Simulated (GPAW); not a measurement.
A run of GPAW 26.7.0:

File run.py:

```python
from ase.filters import FrechetCellFilter
from ase.io import read, write
from ase.optimize import BFGS
from gpaw import GPAW, PW, setup_paths

setup_paths.insert(0, '.')

atoms = read('SnS2.xyz')

calc = GPAW(mode=PW(600),
            xc='AM05',
            kpts={'size': (6, 6, 3), 'gamma': True},
            occupations={'name': 'fermi-dirac', 'width': 0.05},
            nbands=24,
            convergence={'density': 1e-06, 'energy': 1e-06, 'eigenstates': 1e-10},
            maxiter=150,
            txt='gpaw.txt')
atoms.calc = calc
opt = BFGS(FrechetCellFilter(atoms), trajectory='relax.traj', logfile='-')
done = opt.run(fmax=0.02, steps=40)
calc.write('gs.gpw')
write('result.traj', atoms)
print('Converged:', done)
print('Cell:', atoms.cell.cellpar().round(4))
print('Volume:', round(atoms.get_volume(), 4))
print(atoms.get_scaled_positions().round(5))
```

File SnS2.xyz:

```xyz
3
Lattice="3.6390000000 0.0000000000 0.0000000000 -1.8195000000 3.1514664444 0.0000000000 0.0000000000 0.0000000000 5.8680000000" Properties=species:S:1:pos:R:3 pbc="T T T"
Sn     0.0000000000      0.0000000000      0.0000000000
S      1.8195000002      1.0504888147      4.4010000000
S     -0.0000000002      2.1009776297      1.4670000000
```

Potentials or basis: PAW data sets generated in the run's folder for this functional, pw.

Run with:

```sh
$ gpaw-setup -f AM05 S Sn
$ OMP_NUM_THREADS=1 python run.py
```

Hardware: 1 thread of AMD EPYC 7R43 64-Core Processor (Zen 3), on a shared host.

Problem. How long does it take, and how much memory?

Solution. It took 4.4 min on 1 thread of AMD EPYC 7R43 64-Core Processor (Zen 3), on a shared host, peak memory 0.29 GiB. Counts: scf iterations 185, plane waves 2297, bands 24, k points 17, ion steps 17.
